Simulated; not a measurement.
**MgB2 under changes of volume**

One of the cells (9.679 Å³/atom); the others are scaled copies at fixed shape and fractional positions:

```xyz
3
Lattice="3.0850 0.0000 0.0000 -1.5425 2.6717 0.0000 0.0000 0.0000 3.5230" Properties=species:S:1:pos:R:3 pbc="T T T"
Mg    0.0000    0.0000    0.0000
B     1.5425    0.8906    1.7615
B     0.0000    1.7811    1.7615
```

* Program: an electronic-structure code
* Functional: r2SCAN
* Potentials or basis: all-electron LAPW, scalar-relativistic
* Cutoff: 269 eV (chosen from the basis error)
* Basis error allowed: 0.002 eV/atom
* k mesh: 10 × 10 × 8
* Occupations: fermi-dirac, width 0.05 eV
* Spin: no spin polarisation

```tsv
volume (Å³/atom)	energy over the lowest point (meV/atom)	pressure (GPa)
9.098	10.85	8.2
9.292	3.25	4.4
9.485	0.00	1.0
9.679	0.71	-2.1
9.873	5.04	-5.0
10.066	?	?
10.260	23.27	-10.0
```

What does the run at 10.066 Å³/atom give?

Energy over the lowest point 12.65 meV/atom; pressure -7.6 GPa.

Worked out: A Birch-Murnaghan fit of order 3 (a polynomial in V^(-2/3)) to the other rows has its minimum at 9.55 Å³/atom with B0 = V·E''(V) = 157 GPa and B' = 3.5 at fixed shape and positions, which overstates the stiffness. It gives 12.63 meV/atom at 10.066 Å³/atom, against the run's 12.65, and -dE/dV = -7.6 GPa, against -7.6.

Energies are extrapolated to zero smearing.

Time and hardware: 7 timed runs behind this (r2SCAN single point; inputs of 3 atoms) needed 5.8 to 8.4 s of wall time each (median 7.6 s), on 2 threads of AMD EPYC 7R43 (Zen 3). Launch command: `dft run input.yaml --threads 2 --pin off --max-ram 8192MiB --backend cpu --events-out ev --progress --plain --runs-dir out`. The hosts were shared with other jobs. The program was a development build.
